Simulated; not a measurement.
# TaRu: how the settings move a single-point run

Question: which choices in the input matter for TaRu?

Computed with an electronic-structure code (reference: DFT, PBE, PAW with the program's default frozen-core files, scalar-relativistic, unless a step's input says otherwise).

## (1) The system as given

It takes space group P4/mmm (No. 123, tetragonal). The conventional cell has a = 3.033 Å, b = 3.033 Å, c = 3.366 Å, α = 90.00°, β = 90.00°, γ = 90.00°. Ta (site symmetry 4/mmm) is surrounded by 8 Ru at 2.73 Å and 4 Ta at 3.03 Å. Ru (site symmetry 4/mmm) is surrounded by 8 Ta at 2.73 Å and 4 Ru at 3.03 Å.

Coordinates:

```xyz
2
Lattice="3.0325 0.0000 0.0000 0.0000 3.0325 0.0000 0.0000 0.0000 3.3663" Properties=species:S:1:pos:R:3 pbc="T T T"
Ta    1.5163    1.5163    1.6831
Ru    0.0000    0.0000    0.0000
```

## (2) The reference run

Input file input.yaml:

```yaml
crystal:
  lattice:
    - [3.0325094497, 0.0, 0.0]
    - [0.0, 3.0325094497, 0.0]
    - [0.0, 0.0, 3.3662543482]
  atoms:
    - { symbol: Ta, position: [0.5, 0.5, 0.5] }
    - { symbol: Ru, position: [0.0, 0.0, 0.0] }
kpoints:
  mp_grid: { grid: [11, 11, 10] }
scf:
  occupations: { method: fermi_dirac, width: 0.05 }
hamiltonian:
  xc: pbe
  pseudopotentials: { kind: paw }
output:
  forces: true
  stress: true
  eigenvalues: true
  efg: { contact_densities: true }
  write_density: true
  write_potential: true
  elf: true
  volumetric_format: npy
```

Command:

```sh
> dft run input.yaml --threads 1 --pin off --max-ram 2048MiB --backend cpu --events-out ev --progress --plain --runs-dir out
```

Excerpt of the output:

```text
[...]
Basis set: ecut = 420 eV, 595 PW (Γ), exchange–correlation on 48×48×48 points (8 copies of the dense FFT grid, shifted against one another)
[...]
k-points: 126 of 1210
[...]
SCF iter   1: F=—  HF=-15811.530482 eV  |F-HF|=—  |Δ(HF+E_count)|=         —  Δρ=4.17e-3  dr2=6.62e-3  ethr=1.77e-3  ⟨swp⟩=5.5  Hψ=10198  notcnv=0
preconditioner: auto → none  [metal: Δε(μ)=0.018 eV  Ē_g=5.707 eV  σ=0.050 eV  W_gap=0.09  n_scr=6 (ndim 8)  ℏωp=24.1 eV  f_vac=0.000  D(μ)=2.39/eV (n_scr^D=28)  sad-step TF]
SCF iter   2: F=—  HF=-15811.531161 eV  |F-HF|=—  |Δ(HF+E_count)|=   6.80e-4  Δρ=3.08e-3  dr2=4.81e-3  ethr=2.28e-5  ⟨swp⟩=2.0  Hψ=4876  notcnv=0
[...]
SCF iter   5: F=—  HF=-15811.530508 eV  |F-HF|=—  |Δ(HF+E_count)|=   1.93e-5  Δρ=2.99e-5  dr2=1.18e-7  ethr=1.23e-7  ⟨swp⟩=1.2  Hψ=2424  notcnv=0
SCF iter   6: F=-15811.530508 eV  HF=-15811.530508 eV  |F-HF|=5.02e-9  |Δ(HF+E_count)|=   8.21e-9  Δρ=6.59e-6  dr2=1.01e-8  ethr=3.45e-10  ⟨swp⟩=9.3  Hψ=15353  notcnv=0
[...]
SCF converged after 6 iterations
Free energy (F): -15811.530508 eV
[...]
E sigma→0 (E₀):  -15811.520878 eV
[...]
Fermi energy:    21.964239 eV
[...]
  P = ⅓ Tr σ = 8.9685 GPa (89.685 kbar)
[...]
```

Wall time 7.3 s (1 thread of Arm Neoverse V1, shared host); peak memory 0.41 GiB.

## (3) Variant: hubbard.sites [{species: Ru, l: d, u_eff: 4.0}], hubbard.double_counting fll

Edit input.yaml of step 2 so:

```diff
@@ -15,2 +15,3 @@
   pseudopotentials: { kind: paw }
+  hubbard: { sites: [{ species: Ru, l: d, u_eff: 4.0 }], double_counting: fll }
 output:
@@ -20,5 +21 @@
   efg: { contact_densities: true }
-  write_density: true
-  write_potential: true
-  elf: true
-  volumetric_format: npy
```

Command:

```sh
> dft run input.yaml --threads 1 --pin off --max-ram 2048MiB --backend cpu --events-out ev --progress --plain --runs-dir out
```

The log of the run, shortened:

```text
Ta: projections on atomic orbitals take those of the free atom [Kr 4d10 4f14] 5s2 5p6 5d3 6s2, of charge +0.00 (hamiltonian.pseudopotentials.projection_atoms); the dataset's partial waves leave at most 6.0e-5 of an orbital's norm unspanned inside its sphere
Ru: projections on atomic orbitals take those of the free atom [Ar 3d10] 4s2 4p6 4d7 5s1, of charge +0.00 (hamiltonian.pseudopotentials.projection_atoms); the dataset's partial waves leave at most 8.1e-6 of an orbital's norm unspanned inside its sphere
Ru, Ta: output.efg is read without spin–orbit coupling, which moves field gradients at and beside such atoms by some per cent and up to a factor of two; PAW files take it under magnetization.noncollinear and magnetization.spin_orbit
[...]
Pseudopotentials: kind: paw
Pseudopotential: Ta, paw, valence charge 13, recommended cutoff 420 eV (normal)
Pseudopotential: Ru, paw, valence charge 16, recommended cutoff 420 eV (normal)
Functional definition: PBE
[...]
Crystal: 2 atoms, lattice volume = 30.956 Å³
Basis set: ecut = 420 eV, 595 PW (Γ), exchange–correlation on 48×48×48 points (8 copies of the dense FFT grid, shifted against one another)
Bands: 19, of which v1, the nominal top of the filled ones, is band 15 counted from 1 (14 counted from 0)
Symmetry: 16 space group operations
Space group: P4/mmm (ITA 123), of the structure as read, at distance tolerance 3.1e-5 Å
k-points: 126 of 1210
[...]
SCF iter   1: F=—  HF=-15810.071124 eV  |F-HF|=—  |Δ(HF+E_count)|=         —  Δρ=1.95e-1  dr2=1.80e1  ethr=3.10e-3  ⟨swp⟩=5.5  Hψ=9902  notcnv=0
[...]
SCF iter  10: F=-15807.818599 eV  HF=-15807.818599 eV  |F-HF|=6.55e-9  |Δ(HF+E_count)|=   7.27e-9  Δρ=4.58e-6  dr2=8.64e-9  ethr=3.45e-10  ⟨swp⟩=3.1  Hψ=10109  notcnv=0
[...]
SCF converged after 10 iterations
Free energy (F): -15807.818599 eV
[...]
E sigma→0 (E₀):  -15807.808682 eV
Entropy (-TS):   -0.019834 eV (-9.917 meV/atom)
Fermi energy:    21.769390 eV
[...]
--- Forces (eV/Å), atoms counted from 1 ---
  atom   1  Ta     0.00000000    -0.00000000     0.00000000
  atom   2  Ru     0.00000000     0.00000000     0.00000000
[...]
--- Stress (GPa, compression-positive) ---
        9.413221       0.000000       0.000000
        0.000000       9.413221       0.000000
        0.000000       0.000000       8.124149
  P = ⅓ Tr σ = 8.9835 GPa (89.835 kbar)
--- PAW observables at the nuclei: V_zz in 10²¹ V/m², potentials from the cell's mean, atoms counted from 1 ---
  atom   1  Ta V_zz =    +1.549865   η = 0.0000   by run symmetry: allowed
            electrostatic potential = -14501.700016 V   contact ρ = 8154587.692898 e/Å³
  atom   2  Ru V_zz =    +1.975956   η = 0.0000   by run symmetry: allowed
            electrostatic potential = -6807.095450 V   contact ρ = 719489.396702 e/Å³
--- Band table (eV; the first three rows and the last of 126) ---
  k-point 0: bands = ["-50.3489", "-46.7636", "-20.3746", "-20.3626", "-20.3626", "-13.1697", "-13.0268", "-13.0268", "13.1989", "15.6518", "16.0629", "18.8774", "18.8774", "19.6224", "22.2961", "23.5776", "26.0642", "26.1761", "26.1761"]
[...]
Occupation matrices written to <dir>
```

Run time: 11 s. Hardware: 1 thread of Arm Neoverse V1, shared host; peak memory 0.46 GiB.

Changing the Hubbard U moves the energy by +1.86 eV/atom. The U term adds an energy of its own, so the shift says nothing about which run is better.

## (4) All runs together

```csv
run,ending,energy change,pressure (GPa),gap (eV),force (eV/Å),cycles,time
reference,converged,0,9.0,0.00,0.00,6,7.3 s
"1: hubbard.sites [{species: Ru, l: d, u_eff: 4.0}], hubbard.double_counting fll",converged,+1.86 eV/atom (U changed: no physical gain or loss),9.0,0.00,0.00,10,11 s
```

Times don't compare one to one where runs were asked for different outputs or read a saved state (see the inputs); cycles may leave out searches for a lower state.

Residual by cycle in the longest SCF loop of each run; runs are numbered as in the table. The quantity is the density residual dr2, in eV.

```csv
cycle,reference,run 1
1,0.00662,18
2,0.00481,1.78
3,1.0e-4,0.104
4,3.6e-5,0.0082
5,1.2e-7,0.00136
6,1.0e-8,0.0013
7,-,1.9e-5
8,-,8.9e-7
9,-,7.8e-7
10,-,8.6e-9
```

Changing the Hubbard U moves the energy by +1.86 eV/atom. The U term adds an energy of its own, so the shift says nothing about which run is better. A changed U is a change of model: its shifts are not errors of convergence.
